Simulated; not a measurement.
Input and command of a calculation (plane waves; scalar-relativistic PAW potentials unless the input names others):

```yaml
crystal:
  lattice:
    - [6.6160010966, 1.2e-09, 9.81299e-05]
    - [-3.3080005473, 5.7296250194, -0.0001891842]
    - [-3.3079611194, 1.9098099965, 2.6633744442]
  atoms:
    - { symbol: Si, position: [0.3416464908, 0.8423097391, 0.1578916607] }
    - { symbol: Si, position: [0.6585040793, 0.6583803264, 0.1578468182] }
    - { symbol: Si, position: [0.1576733961, 0.3414700593, 0.1577903884] }
    - { symbol: Si, position: [0.8416636309, 0.1583490848, 0.5249248599] }
    - { symbol: Rh, position: [0.6533276279, 0.1526888077, 0.8478918721] }
    - { symbol: Rh, position: [0.347260651, 0.3466859212, 0.8478881921] }
    - { symbol: Rh, position: [0.847323835, 0.6527321667, 0.8479249568] }
    - { symbol: Rh, position: [0.152600289, 0.8473838948, 0.4578412516] }
basis:
  ecutwfc: 420
kpoints:
  mp_grid: { grid: [6, 6, 13] }
hamiltonian:
  xc: lda
scf:
  occupations: { method: gaussian, width: 0.1 }
  NELM: 60
  max_iter: 75
output:
  forces: true
  eigenvalues: true
  stress: true
```

```bash
dft run input.yaml --threads 8 --pin off --max-ram 20480MiB --backend cpu --events-out ev --progress --plain --runs-dir out
```

Problem. What is wrong with this input?

Solution. The program refuses it, because of a keyword of another program (scf.NELM: not typed → 60). Without that key it is accepted.

Abridged log:
```
Error: YAML parse error: error: line 23 column 3: unknown field `NELM`, expected one of max_iter, algorithm, n_extra_bands, self_checks, convergence, lower_state_search, omitted_lower_state_checks, lower_solution_reach, mixing, occupations, eigensolver, initial_density, exx
  --> <input>:23:3
   |
21 | scf:
22 |   occupations: { method: gaussian, width: 0.1 }
23 |   NELM: 60
   |   ^ unknown field `NELM`, expected one of max_iter, algorithm, n_extra_bands, self_checks, convergence, lower_state_search, omitted_lower_state_checks, lower_solution_reach, mixing, occupations, eigensolver, initial_density, exx
24 |   max_iter: 75
25 | output:
   |
```